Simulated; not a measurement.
La2SeO2 (started from an entry of an open crystallographic database), relaxed with r2SCAN: 4 runs, each a construction of maximally localised Wannier functions. The symmetry is P-3m1 (No. 164, trigonal); a = 4.093 Å, c = 7.172 Å in the conventional setting, 20.81 Å³ an atom. La has 4 O at 2.40–2.45 Å and 3 Se at 3.14 Å; Se has 6 La at 3.14 Å; O has 4 La at 2.40–2.45 Å. The values are computed, spin-unpolarised, and not measurements.

```
La Se O
1.0
     4.09297    0.00000    0.00000
    -2.04648    3.54462    0.00000
     0.00000    0.00000    7.17153
La Se O
2 1 2
Direct
  0.33333 0.66667 0.28848
  0.66667 0.33333 0.71152
  0.00000 0.00000 0.00000
  0.33333 0.66667 0.62361
  0.66667 0.33333 0.37639
```

Windows count from the top of the filled bands; a dash means that no such window was set (without an outer window there is no disentanglement).

```json
{"functional": "PBE", "SCF mesh": "6×6×4", "trial orbitals": "O s, O p, Se s, Se p", "functions": "12", "mesh": "6×6×2", "window (eV)": "–", "frozen (eV)": "–", "Ω total (Å²)": "21.71", "Ω invariant (Å²)": "20.01", "largest spread (Å²)": "2.27", "least projectability": "0.53", "interpolation miss of the model's filled bands (eV, to the nearest computed level)": "0.027"}
{"functional": "PBE", "SCF mesh": "6×6×4", "trial orbitals": "O s, O p, Se s, Se p", "functions": "12", "mesh": "6×6×4", "window (eV)": "–", "frozen (eV)": "–", "Ω total (Å²)": "22.40", "Ω invariant (Å²)": "20.74", "largest spread (Å²)": "2.35", "least projectability": "0.53", "interpolation miss of the model's filled bands (eV, to the nearest computed level)": "0.006"}
{"functional": "PBE", "SCF mesh": "6×6×4", "trial orbitals": "O p, Se p", "functions": "9", "mesh": "6×6×2", "window (eV)": "–", "frozen (eV)": "–", "Ω total (Å²)": "17.27", "Ω invariant (Å²)": "17.10", "largest spread (Å²)": "2.68", "least projectability": "0.87", "interpolation miss of the model's filled bands (eV, to the nearest computed level)": "0.019"}
{"functional": "r2SCAN", "SCF mesh": "6×6×4", "trial orbitals": "O s, O p, Se s, Se p", "functions": "12", "mesh": "6×6×2", "window (eV)": "–", "frozen (eV)": "–", "Ω total (Å²)": "20.60", "Ω invariant (Å²)": "18.90", "largest spread (Å²)": "2.19", "least projectability": "0.57", "interpolation miss of the model's filled bands (eV, to the nearest computed level)": "0.022"}
```

For O s, O p, Se s, Se p with PBE the spread goes 21.71 Å² (6×6×2), 22.40 Å² (6×6×4): finite differences on a coarse mesh understate it.

The runs are scalar-relativistic, without spin-orbit coupling.

Run times: 4 timed runs behind this (inputs of 5 atoms) took 5.5 to 12 s of wall time each, on 2 threads of AMD EPYC 7R13 (Zen 3). Launch command: `dft run input.yaml --threads 2 --pin off --max-ram 29491MiB --backend cpu --events-out ev --progress --plain --runs-dir out`. The hosts were shared with other jobs. The program was a development build.
